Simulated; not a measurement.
# Mg5Se (Cm): relaxation of cell and atoms with LDA

Aim: the relaxation of cell and atoms of Mg5Se with LDA.

All numbers are computed with an electronic-structure code; they aren't measurements. Logs are shortened: lines on timing, memory, paths and dates and some standing lists are left out, and cuts for length are marked.

### Step 1. Starting point

The structure is monoclinic, space group Cm (No. 8). Conventional cell: a = 10.841 Å, b = 3.441 Å, c = 7.921 Å, α = 90.00°, β = 107.57°, γ = 90.00°. Se (site symmetry m) is surrounded by 6 Mg at 2.69 to 2.80 Å. Mg (site symmetry m) has 2 Se at 2.80 Å as nearest neighbours. Around Mg (site symmetry m) lie 2 Se at 2.69 Å and 1 Mg at 3.05 Å. Mg (site symmetry m) is surrounded by 12 Mg at 3.05 to 3.44 Å. Mg (site symmetry m) is surrounded by 11 Mg at 3.17 to 3.44 Å. Mg (site symmetry m) is surrounded by 2 Se at 2.76 Å.

The cell comes from a database or a generator and needn't be the stable form of this composition.

### Step 2. Relaxation of cell and atoms, LDA

The input, input.yaml:

```yaml
crystal:
  lattice:
    - [5.420468, -1.720512, 0.0]
    - [5.420468, 1.720512, 0.0]
    - [-2.390487, 0.0, 7.551429]
  atoms:
    - { symbol: Se, position: [0.583233, 0.583233, 0.703526] }
    - { symbol: Mg, position: [0.279588, 0.279588, 0.672988] }
    - { symbol: Mg, position: [0.95013, 0.95013, 0.454399] }
    - { symbol: Mg, position: [0.656875, 0.656875, 0.29167] }
    - { symbol: Mg, position: [0.339645, 0.339645, 0.10467] }
    - { symbol: Mg, position: [0.023862, 0.023862, 0.939414] }
hamiltonian:
  xc: lda
  pseudopotentials: { kind: paw }
kpoints:
  mp_grid: { grid: [8, 8, 4] }
scf:
  occupations: { method: fermi_dirac, width: 0.05 }
output:
  forces: true
  stress: true
  eigenvalues: true
  write_density: true
  write_potential: true
  elf: true
  volumetric_format: npy
relax:
  f_tol: 0.01
  max_steps: 40
  cell: { stress_tol: 0.05 }
```

Potentials or basis: built-in PAW.

On the command line:

```
dft run input.yaml --threads 2 --pin off --max-ram 5632MiB --backend cpu --events-out ev --progress --plain --runs-dir out
```

Standard output:

```text
Warning: RAYON_NUM_THREADS=2 ignored (pool sized by the plan → 2); use --threads N
Engine: dft, aarch64-unknown-linux-gnu
Pseudopotentials: kind: paw
Pseudopotential: Se, paw, valence charge 16, recommended cutoff 420 eV (normal), Se.paw
Pseudopotential: Mg, paw, valence charge 10, recommended cutoff 420 eV (normal), Mg.paw
Functional definition: SPW92
  exchange = slater_x
  correlation = pw_c
Crystal: 6 atoms, lattice volume = 140.849 Å³
Basis set: ecut = 420 eV, 2765 PW (Γ)
Bands: 40, of which v1, the nominal top of the filled ones, is band 33 counted from 1 (32 counted from 0)
Symmetry: 2 space group operations
Space group: Cm (ITA 8), of the structure as read, at distance tolerance 5.2e-5 Å
k-points: 78 of 256 (time reversal used)
Non-local potential: Se, projectors of the file, l = 0: 2, l = 1: 2, l = 2: 3, l = 3: 1
Non-local potential: Mg, projectors of the file, l = 0: 3, l = 1: 2, l = 2: 1
PAW form: soft (Blöchl's): semilocal exchange-correlation on the pseudo side does not see the compensation charge
PAW frozen core: Se, regenerated for the run's functional, and the local potential with it (the file was generated under x = pbe(κ = 0.804, μ = 0.2195149727645171), c = pbe(β = 0.06672455060314922))
PAW frozen core: Mg, regenerated for the run's functional, and the local potential with it (the file was generated under x = pbe(κ = 0.804, μ = 0.2195149727645171), c = pbe(β = 0.06672455060314922))
PAW one-centre angular grid: Se, 590 points (default); XC on 64 Gauss nodes
PAW one-centre angular grid: Mg, 110 points (default); XC on 64 Gauss nodes
Initial density: superposition of atomic densities (neutral atoms: chi_scale 0, normalization atom), corrected by the library's trained network
Initial wavefunctions: pseudopotential atomic-orbital guess
Functional: x = slater, c = lda
SCF iter   1: F=—  HF=-14892.585631 eV  |F-HF|=—  |Δ(HF+E_count)|=         —  Δρ=6.49e-3  dr2=6.14e-2  ethr=1.77e-3  ⟨swp⟩=8.5  Hψ=13226  notcnv=0  defer=17
preconditioner: auto → Kerker (q_TF=auto, 2.404 Å⁻¹)  [metal: Δε(μ)=0.027 eV  Ē_g=5.701 eV  σ=0.050 eV  W_gap=0.13  n_scr=28 (ndim 8)  ℏωp=11.7 eV  f_vac=0.000  D(μ)=1.87/eV (n_scr^D=6)]
SCF iter   2: F=—  HF=-14892.563118 eV  |F-HF|=—  |Δ(HF+E_count)|=   2.25e-2  Δρ=2.74e-3  dr2=2.33e-2  ethr=9.30e-5  ⟨swp⟩=3.0  Hψ=6761  notcnv=0  defer=85
SCF iter   3: F=—  HF=-14892.558737 eV  |F-HF|=—  |Δ(HF+E_count)|=   4.38e-3  Δρ=9.28e-4  dr2=5.58e-3  ethr=3.52e-5  ⟨swp⟩=2.4  Hψ=4287  notcnv=0  defer=85
SCF iter   4: F=—  HF=-14892.557641 eV  |F-HF|=—  |Δ(HF+E_count)|=   1.10e-3  Δρ=3.07e-4  dr2=2.84e-4  ethr=8.45e-6  ⟨swp⟩=2.0  Hψ=3442  notcnv=0  defer=85
SCF iter   5: F=—  HF=-14892.557485 eV  |F-HF|=—  |Δ(HF+E_count)|=   1.56e-4  Δρ=1.41e-4  dr2=6.59e-5  ethr=4.30e-7  ⟨swp⟩=2.1  Hψ=5223  notcnv=0  defer=85
SCF iter   6: F=—  HF=-14892.557505 eV  |F-HF|=—  |Δ(HF+E_count)|=   2.02e-5  Δρ=4.44e-5  dr2=6.14e-6  ethr=9.99e-8  ⟨swp⟩=2.0  Hψ=5253  notcnv=0  defer=85
SCF iter   7: F=—  HF=-14892.557504 eV  |F-HF|=—  |Δ(HF+E_count)|=   1.41e-6  Δρ=1.13e-5  dr2=3.88e-7  ethr=9.30e-9  ⟨swp⟩=2.0  Hψ=3466  notcnv=0  defer=85
SCF iter   8: F=-14892.557504 eV  HF=-14892.557504 eV  |F-HF|=1.40e-8  |Δ(HF+E_count)|=   1.22e-7  Δρ=2.83e-6  dr2=1.49e-8  ethr=1.52e-10  ⟨swp⟩=12.7  Hψ=23749  notcnv=0
SCF 1 converged in 8 iterations: F = -14892.557504 eV  dr2 = 1.49e-8
  Residual-converged pass: ⟨swp⟩=1.0  Hψ=3432  notcnv=0  max |occ|·‖R‖ = 7.1e-9 eV (tolerance 1.0e-8 eV)  dr2=1.49e-8  dr2_onsite=9.54e-9  max |Δocc| = 3.8e-11
relax step   1: F+E_penalty+E_count = -14892.55750391 eV  Δ(F+E_penalty+E_count) = +0.000e0 eV  max|allowed force component| = 1.568e-1 eV/Å  Δτ_max = 0.0000 Å  P = -2.349 GPa  Ω = 140.849 Å³  (8 SCF iters, dr2 threshold 1.00e-7 eV, accepted)
Crystal: 6 atoms, lattice volume = 133.576 Å³
Basis set: ecut = 420 eV, 2613 PW (Γ)
Initial density: handed on by an earlier stage of this run
Initial wavefunctions: those handed on with the density
iter 1 solved again at ethr=9.07e-5 eV; its pass at ethr=3.10e-3 eV (dr2=5.99e-2 eV) is discarded
SCF iter   1: F=—  HF=-14892.646346 eV  |F-HF|=—  |Δ(HF+E_count)|=         —  Δρ=3.26e-3  dr2=5.99e-2  ethr=9.07e-5  ⟨swp⟩=1.6  Hψ=15063  notcnv=0
preconditioner: auto → Kerker (q_TF=auto, 2.426 Å⁻¹)  [metal: Δε(μ)=0.037 eV  Ē_g=5.830 eV  σ=0.050 eV  W_gap=0.18  n_scr=28 (ndim 8)  ℏωp=12.0 eV  f_vac=0.000  D(μ)=1.97/eV (n_scr^D=6)]
SCF iter   2: F=—  HF=-14892.637691 eV  |F-HF|=—  |Δ(HF+E_count)|=   8.65e-3  Δρ=1.76e-3  dr2=2.46e-2  ethr=9.07e-5  ⟨swp⟩=2.0  Hψ=3586  notcnv=0
SCF iter   3: F=—  HF=-14892.632566 eV  |F-HF|=—  |Δ(HF+E_count)|=   5.13e-3  Δρ=6.07e-4  dr2=2.97e-3  ethr=3.73e-5  ⟨swp⟩=2.1  Hψ=5857  notcnv=0
SCF iter   4: F=—  HF=-14892.631809 eV  |F-HF|=—  |Δ(HF+E_count)|=   7.57e-4  Δρ=3.85e-4  dr2=4.95e-4  ethr=4.50e-6  ⟨swp⟩=2.0  Hψ=5324  notcnv=0
SCF iter   5: F=—  HF=-14892.631703 eV  |F-HF|=—  |Δ(HF+E_count)|=   1.06e-4  Δρ=1.02e-4  dr2=2.13e-5  ethr=7.50e-7  ⟨swp⟩=2.0  Hψ=3748  notcnv=0
SCF iter   6: F=—  HF=-14892.631697 eV  |F-HF|=—  |Δ(HF+E_count)|=   6.08e-6  Δρ=3.31e-5  dr2=1.98e-6  ethr=3.23e-8  ⟨swp⟩=2.0  Hψ=5170  notcnv=0
[... 34 lines left out ...]
SCF iter   3: F=—  HF=-14892.636758 eV  |F-HF|=—  |Δ(HF+E_count)|=   5.98e-4  Δρ=1.63e-4  dr2=1.73e-4  ethr=4.72e-6  ⟨swp⟩=2.0  Hψ=5430  notcnv=0
SCF iter   4: F=—  HF=-14892.636732 eV  |F-HF|=—  |Δ(HF+E_count)|=   2.64e-5  Δρ=4.94e-5  dr2=1.16e-5  ethr=2.63e-7  ⟨swp⟩=2.0  Hψ=5307  notcnv=0
SCF iter   5: F=—  HF=-14892.636763 eV  |F-HF|=—  |Δ(HF+E_count)|=   3.11e-5  Δρ=2.31e-5  dr2=2.10e-6  ethr=1.75e-8  ⟨swp⟩=2.0  Hψ=5304  notcnv=0
SCF iter   6: F=—  HF=-14892.636763 eV  |F-HF|=—  |Δ(HF+E_count)|=   7.96e-8  Δρ=9.20e-6  dr2=1.35e-7  ethr=3.19e-9  ⟨swp⟩=2.0  Hψ=5309  notcnv=0
SCF iter   7: F=-14892.636763 eV  HF=-14892.636763 eV  |F-HF|=6.95e-9  |Δ(HF+E_count)|=   1.94e-8  Δρ=2.71e-6  dr2=1.80e-8  ethr=4.12e-11  ⟨swp⟩=9.0  Hψ=20651  notcnv=0
SCF 5 converged in 7 iterations: F = -14892.636763 eV  dr2 = 1.80e-8
relax step   5: F+E_penalty+E_count = -14892.63676292 eV  Δ(F+E_penalty+E_count) = -2.448e-4 eV  max|allowed force component| = 9.302e-3 eV/Å  Δτ_max = 0.0185 Å  P = +0.016 GPa  Ω = 131.786 Å³  energy of the carried Pulay correction = +4.817e-4 eV  (7 SCF iters, dr2 threshold 2.72e-8 eV, accepted)
Initial wavefunctions: pseudopotential atomic-orbital guess (no wavefunctions were taken with the density)
iter 1 solved again at ethr=3.15e-8 eV; its pass at ethr=3.10e-3 eV (dr2=2.08e-5 eV) is discarded
SCF iter   1: F=—  HF=-14892.636337 eV  |F-HF|=—  |Δ(HF+E_count)|=         —  Δρ=2.79e-5  dr2=1.46e-7  ethr=3.15e-8  ⟨swp⟩=4.0  Hψ=21492  notcnv=0
preconditioner: auto → Kerker (q_TF=auto, 2.431 Å⁻¹)  [metal: Δε(μ)=0.043 eV  Ē_g=5.914 eV  σ=0.050 eV  W_gap=0.21  n_scr=28 (ndim 8)  ℏωp=12.1 eV  f_vac=0.000  D(μ)=1.87/eV (n_scr^D=6)]
SCF iter   2: F=—  HF=-14892.636327 eV  |F-HF|=—  |Δ(HF+E_count)|=   1.02e-5  Δρ=1.59e-5  dr2=9.71e-8  ethr=2.21e-10  ⟨swp⟩=2.0  Hψ=5286  notcnv=0
SCF iter   3: F=—  HF=-14892.636327 eV  |F-HF|=—  |Δ(HF+E_count)|=   3.60e-8  Δρ=5.89e-6  dr2=1.66e-8  ethr=1.47e-10  ⟨swp⟩=2.0  Hψ=3609  notcnv=0
SCF iter   4: F=—  HF=-14892.636327 eV  |F-HF|=—  |Δ(HF+E_count)|=  4.73e-11  Δρ=9.24e-7  dr2=1.31e-9  ethr=2.52e-11  ⟨swp⟩=2.0  Hψ=5181  notcnv=0
SCF iter   5: F=—  HF=-14892.636327 eV  |F-HF|=—  |Δ(HF+E_count)|=  3.58e-10  Δρ=2.48e-7  dr2=1.86e-10  ethr=1.98e-12  ⟨swp⟩=2.0  Hψ=4898  notcnv=0
SCF iter   6: F=-14892.636327 eV  HF=-14892.636327 eV  |F-HF|=1.64e-11  |Δ(HF+E_count)|=  4.37e-11  Δρ=9.20e-8  dr2=2.35e-11  ethr=1.00e-12  ⟨swp⟩=6.1  Hψ=14085  notcnv=0
SCF 6 converged in 6 iterations: F = -14892.636327 eV  dr2 = 2.35e-11
relax step   6: F+E_penalty+E_count = -14892.63632655 eV  Δ(F+E_penalty+E_count) = +4.364e-4 eV  max|allowed force component| = 9.325e-3 eV/Å  Δτ_max = 0.0000 Å  P = +0.015 GPa  Ω = 131.786 Å³  stress off target by 3.03e-2 GPa  SCF on the basis re-selected at this cell (its energy is not comparable with the rows above)  (6 SCF iters)
basis re-selected at this cell: Δ(F+E_penalty+E_count) = +4.364e-4 eV, ΔP = -0.001 GPa vs the last step (what re-selecting the basis moved, of the pressure what is left beyond the Pulay correction that the steps carried, after the strain that the cell walked since its last selection, with what the two solves' SCF thresholds leave and, on support functions, any second-order correction that the steps lacked; it is no measure of the basis error at this ecutwfc). This SCF's stress stands 3.03e-2 GPa from its target on what of the cell is left free (relax.cell.stress_tol is 5.00e-2 GPa) and its largest allowed force component is 9.32e-3 eV/Å (relax.f_tol is 1.00e-2 eV/Å): within both
SCF converged after 6 iterations
Free energy (F): -14892.636327 eV
Harris-Foulkes:  -14892.636327 eV  (|F-HF|=1.64e-11)
Internal energy: -14892.620244 eV  (E = F + TS)
E sigma→0 (E₀):  -14892.628286 eV
Entropy (-TS):   -0.016082 eV (-2.680 meV/atom)
Fermi energy:    6.552894 eV
--- Per-component energies (eV) ---
  E_band       = -2157.970094
  E_kinetic    = 499.719679
  E_local      = -10815.497684  (includes V_loc(G=0)·N_el)
  E_nonlocal   = -106.302839
  E_hartree    = 4240.338602
  E_xc         = -246.993469
  E_vxc        = -284.893040  (∫ρ·V_xc dr)
  E_paw        = -3184.065281  (= ΣΔE_a)
  E_vpaw       = 68.327165  (= ΣTr[D̂ρ^β])
  E_aug_tail   = -0.000600  (compensation charges beyond the density's cutoff)
  E_ewald      = -5282.788411
  E_core_change = 2.969759  (= ΣΔE_core)
  E_smearing   = -0.016082  (= −TS)
  E_closure    = -0.000000  (closes the sum)
  Σ components = -14892.636327   (vs F -14892.636327, Δ=0.00e0)
--- Forces (eV/Å), atoms counted from 1 ---
  atom   1  Se     0.00610515     0.00000000     0.00799308
  atom   2  Mg    -0.00270025     0.00000000    -0.00299975
  atom   3  Mg    -0.00187195     0.00000000    -0.00932493
  atom   4  Mg    -0.00107300     0.00000000     0.00016535
  atom   5  Mg     0.00042871     0.00000000     0.00725851
  atom   6  Mg    -0.00089056     0.00000000    -0.00309474
  max |Σ_I F_I| component: 2.48e-6 eV/Å
--- Stress (GPa, compression-positive) ---
        0.017724       0.000000       0.017655
        0.000000       0.021573       0.000000
        0.017655       0.000000       0.005473
  P = ⅓ Tr σ = 0.0149 GPa (0.149 kbar)
--- Band table (eV; the first three rows and the last of 78) ---
  k-point 0: bands = ["-69.0328", "-68.8755", "-68.8402", "-68.7625", "-68.7512", "-41.5204", "-41.5197", "-41.4961", "-41.4937", "-41.4828", "-36.4719", "-36.4539", "-36.4520", "-36.3080", "-36.3012", "-36.2986", "-36.2730", "-36.2679", "-36.2629", "-36.1999", "-36.1863", "-36.1841", "-36.1802", "-36.1786", "-36.1639", "-7.5693", "0.6794", "0.9078", "1.8647", "3.8833", "4.9029", "5.1537", "5.9581", "6.8074", "8.6157", "9.4971", "10.1752", "10.6414", "10.8810", "11.4119"]
  k-point 1: bands = ["-69.0328", "-68.8755", "-68.8402", "-68.7625", "-68.7512", "-41.5204", "-41.5197", "-41.4961", "-41.4937", "-41.4828", "-36.4719", "-36.4540", "-36.4520", "-36.3080", "-36.3012", "-36.2986", "-36.2730", "-36.2679", "-36.2629", "-36.1999", "-36.1862", "-36.1841", "-36.1802", "-36.1787", "-36.1639", "-7.5678", "0.1796", "1.6585", "1.8990", "3.5176", "5.1539", "5.3631", "6.0546", "6.2710", "8.0399", "8.9322", "9.8600", "11.0430", "11.9162", "12.6626"]
  k-point 2: bands = ["-69.0328", "-68.8755", "-68.8402", "-68.7625", "-68.7512", "-41.5204", "-41.5197", "-41.4961", "-41.4937", "-41.4828", "-36.4719", "-36.4540", "-36.4520", "-36.3080", "-36.3012", "-36.2985", "-36.2730", "-36.2679", "-36.2629", "-36.1999", "-36.1862", "-36.1841", "-36.1802", "-36.1787", "-36.1639", "-7.5664", "-0.0298", "1.8110", "2.5677", "2.9243", "5.1541", "5.3444", "6.2727", "6.7299", "7.0329", "7.9784", "10.4974", "11.4808", "12.6423", "13.0329"]
  k-point 77: bands = ["-69.0328", "-68.8755", "-68.8402", "-68.7625", "-68.7513", "-41.5204", "-41.5197", "-41.4961", "-41.4937", "-41.4827", "-36.4719", "-36.4540", "-36.4521", "-36.3079", "-36.3012", "-36.2983", "-36.2731", "-36.2670", "-36.2632", "-36.2000", "-36.1866", "-36.1844", "-36.1798", "-36.1780", "-36.1651", "-7.5064", "0.1597", "1.0054", "1.9895", "3.4141", "4.4956", "5.1160", "6.0900", "7.7673", "8.5877", "9.8762", "10.8537", "11.8163", "12.1508", "12.5552"]
--- Relaxed structure (5 steps of the walk, 5 accepted, 1 SCFs on fresh bases) ---
  F+E_penalty+E_count = -14892.63632655 eV   max|allowed force component| = 9.325e-3 eV/Å   (the final SCF, on the basis selected at the relaxed cell)
  cell:  # Å, volume = 131.7865 Å³
    - [5.23649631555388, -1.7079937906053326, 0.04882215065806452]
    - [5.23649631555388, 1.7079937906053326, 0.04882215065806452]
    - [-2.2413377154071883, 1.0268837810114155e-17, 7.3464942495304415]
  atoms:
    - { symbol: Se, position: [0.5851308238488611, 0.5851308238488611, 0.7018231944062714] }
    - { symbol: Mg, position: [0.2825175576483504, 0.2825175576483504, 0.6734742949705564] }
    - { symbol: Mg, position: [0.9509973423709842, 0.9509973423709842, 0.45442674837980496] }
    - { symbol: Mg, position: [0.6553804817954892, 0.6553804817954892, 0.2943724544500027] }
    - { symbol: Mg, position: [0.3364179386030233, 0.3364179386030233, 0.10370593486710197] }
    - { symbol: Mg, position: [0.022888855733292024, 0.022888855733292024, 0.938864372926263] }
```

Run time: 2.2 min. Hardware: 2 threads of Arm Neoverse V2, shared host; peak memory 0.59 GiB.

Results:

```
Free energy                            : -14892.6363 eV
Relaxed volume                         : 21.96 Å³/atom
Relaxed cell                           : a = 5.508 Å, b = 5.508 Å, c = 7.681 Å, α = 105.60°, β = 105.60°, γ = 36.13°
Space group after relaxing (to 0.05 Å) : Cm (No. 8)
Energy gained by relaxing              : 13.1 meV/atom
Ionic steps                            : 6
Pressure after relaxing                : 0.0 GPa
Largest force after relaxing           : 0.010 eV/Å
Band gap on the k mesh                 : none (metal or under the smearing width)
```

Forces in eV/Å, atoms in the order of the input:
```
Se   0.006  0.000  0.008
Mg  -0.003  0.000 -0.003
Mg  -0.002  0.000 -0.009
Mg  -0.001  0.000  0.000
Mg   0.000  0.000  0.007
Mg  -0.001  0.000 -0.003
```

The path:
```
step  energy change (eV)  largest force (eV/Å)  volume (Å³)
   1              0.0000                0.1650       140.85
   2             -0.0742                0.0385       133.58
   3             -0.0782                0.0200       131.66
   4             -0.0790                0.0101       131.67
   5             -0.0793                0.0102       131.79
   6             -0.0788                0.0101       131.79
```

Final structure:
```
CELL_PARAMETERS angstrom
5.23650 -1.70799 0.04882
5.23650 1.70799 0.04882
-2.24134 0.00000 7.34649
ATOMIC_POSITIONS crystal
Se 0.58513 0.58513 0.70182
Mg 0.28252 0.28252 0.67347
Mg 0.95100 0.95100 0.45443
Mg 0.65538 0.65538 0.29437
Mg 0.33642 0.33642 0.10371
Mg 0.02289 0.02289 0.93886
```

Levels at points of the mesh, in eV from the Fermi level:
```csv
k point,band 30,band 31,band 32,band 33,band 34,band 35,band 36,band 37
"(0.00, 0.00, 0.00)",-2.67,-1.65,-1.40,-0.59,0.25,2.06,2.94,3.62
"(0.00, 0.00, -0.50)",-3.63,-1.40,-1.21,-0.28,0.18,0.48,1.43,3.94
"(0.00, -0.50, 0.00)",-2.56,-1.96,-0.91,-0.38,-0.08,0.25,1.53,1.87
"(0.00, -0.50, -0.50)",-2.58,-1.55,-1.49,0.12,0.28,0.91,1.30,1.90
"(-0.50, -0.50, 0.00)",-3.44,-2.20,-1.44,-0.14,1.41,2.13,3.39,4.29
"(-0.50, -0.50, -0.50)",-3.14,-2.06,-1.44,-0.46,1.21,2.03,3.32,4.30
```

Caveat: the plane-wave basis is chosen anew once the cell has moved, so the energies of steps on either side of that aren't comparable; the PAW data sets come from PBE, with cores solved anew for the run's functional, which leaves a small shift of forces and pressure.
